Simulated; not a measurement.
**BaGaSi: properties at the relaxed cell**

The task here is to estimate one member of a computed series from the others.

Computed with an electronic-structure code (DFT PBE, scalar-relativistic, plane waves, PAW, unless a step's input says otherwise).

1 further run of the same task is left out (set aside as unsound or not needed).

**The structure to begin with**

The structure is hexagonal, space group P-6m2 (No. 187). The conventional cell has a = 4.270 Å, b = 4.270 Å, c = 5.136 Å, α = 90.00°, β = 90.00°, γ = 120.00°. Ba (site symmetry -6m2) is surrounded by 6 Ga at 3.56 Å and 6 Si at 3.56 Å. Ga (site symmetry -6m2) is surrounded by 3 Si at 2.47 Å. Si (site symmetry -6m2) is surrounded by 3 Ga at 2.47 Å and 6 Ba at 3.56 Å.

Coordinates:

```
Ba Ga Si
1.0
     4.27016    0.00000    0.00000
    -2.13508    3.69807    0.00000
     0.00000    0.00000    5.13619
Ba Ga Si
1 1 1
Direct
  0.00000 0.00000 0.00000
  0.33333 0.66667 0.50000
  0.66667 0.33333 0.50000
```

It goes back to an entry of the Materials Project, which need not be the stable form.

This cell was relaxed beforehand with the same method: volume 27.04 Å³/atom, gap on the mesh none (metal).

The first run:

File input.yaml:

```yaml
crystal:
  lattice:
    - [4.2701587543, 0.0, 0.0]
    - [-2.1350793771, 3.6980659594, 0.0]
    - [0.0, 0.0, 5.1361949429]
  atoms:
    - { symbol: Ba, position: [0.0, 0.0, 0.0] }
    - { symbol: Ga, position: [0.3333333333, 0.6666666667, 0.5] }
    - { symbol: Si, position: [0.6666666667, 0.3333333333, 0.5] }
basis:
  ecutwfc: 420
kpoints:
  mp_grid: { grid: [12, 12, 8] }
  band_path:
    path:
      - [[0.0, 0.0, 0.0], [0.5, 0.0, 0.0], [0.33333333, 0.33333333, 0.0], [0.0, 0.0, 0.0], [0.0, 0.0, 0.5], [0.5, 0.0, 0.5], [0.33333333, 0.33333333, 0.5], [0.0, 0.0, 0.5]]
      - [[0.5, 0.0, 0.5], [0.5, 0.0, 0.0]]
      - [[0.33333333, 0.33333333, 0.5], [0.33333333, 0.33333333, 0.0]]
    npoints: 14
hamiltonian:
  xc: pbe
scf:
  occupations: { method: gaussian, width: 0.1 }
output:
  forces: true
  stress: true
  eigenvalues: true
  populations: true
  dos: { projected: true, de: 0.02, nscf_kmesh: { grid: [18, 18, 12] } }
  bader: true
```

Steps of the session up to this table: Electronic structure at the relaxed geometry; The same geometry with r2SCAN; Level of theory: PBE with spin-orbit coupling; Level of theory: LDA.

One table of the session follows, with a row left open; its other results are not shown here.

```
                       level  pressure (GPa)
                         PBE             0.0
                      r2SCAN            -0.7
PBE with spin-orbit coupling             0.0
                         LDA               ?
```

Q: Estimate the row for LDA from the others.

As computed: pressure (GPa): -3.7. In the column «pressure (GPa)» it is the lowest.

All at the geometry relaxed with the first.

Cost: 7 of the runs behind this (inputs of 3 atoms) took 34 s to 2 min of wall time each (median 71 s), on 1 to 2 threads of Intel Xeon 6975P-C (Granite Rapids), where recorded. Of these: PBE cell relaxation, 34 s on 2 threads; PBE+D3(BJ) cell relaxation, 69 s on one thread; LDA single point, 71 s on one thread; PBE single point, 74 s on one thread; r2SCAN single point, 1.9 min on one thread; PBE single point with spin-orbit coupling, 2 min on one thread. Each time covers all that its run computed. Some hosts were shared, and the program was a development build.
